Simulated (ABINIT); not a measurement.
The system is TaSe2.

```
Ta Se
1.0
     3.50985    0.00000    0.00000
    -1.75492    3.03962    0.00000
     0.00000    0.00000    6.59960
Ta Se
1 2
Direct
  0.00000 0.00000 0.00000
  0.33333 0.66667 0.24661
  0.66667 0.33333 0.75339
```

The cell is a database's computed one.

Base run:

```yaml
Program: ABINIT 10.8.3 (patched build)
Functional: RPBE
Potentials_or_basis: JTH PAW PBE v2.0
Cutoff: 517 eV
k_mesh: 9 × 9 × 4
Occupations: fermi-dirac, width 0.05 eV
Spin: no spin polarisation
```

Its results: band gap on the k mesh none (metal or under the smearing width); pressure 3.5 GPa; largest force 0.389 eV/Å.

Question: After a change of settings the same cell gave: band gap on the k mesh none (metal or under the smearing width); pressure 1.8 GPa; largest force 0.293 eV/Å. Which change was it?
A. functional from RPBE to SOGGA
B. functional from RPBE to BP86
C. functional from RPBE to PBEsol; k mesh from 9 × 9 × 4 to 7 × 7 × 3
D. functional from RPBE to PBEsol; k mesh from 9 × 9 × 4 to 5 × 5 × 2

Answer: B.

Caveats: the PAW data sets were made with another functional, which shifts forces and pressure a little; spin-orbit coupling is left out, which moves the levels of the heavy elements; this functional lacks dispersion, which binds the layers, so the pressure and a relaxed spacing across them are unreliable (some runs).

Runs at the PBE level aren't shown here.

Timing: 9 timed runs behind this (inputs of 3 atoms) needed 24 s to 2.8 min of wall time each (median 2 min), on one thread of Intel Xeon at 2.7 GHz. For example: PBEsol single point (3 runs), 24 to 41 s each; RPBE band structure, 1.9 min; BP86 band structure, 2.2 min; SOGGA band structure, 2.4 min. Launch command: `abinit run.abi > log 2>&1`. This isn't a like-for-like benchmark. The hosts were shared with other jobs, which can slow a run.
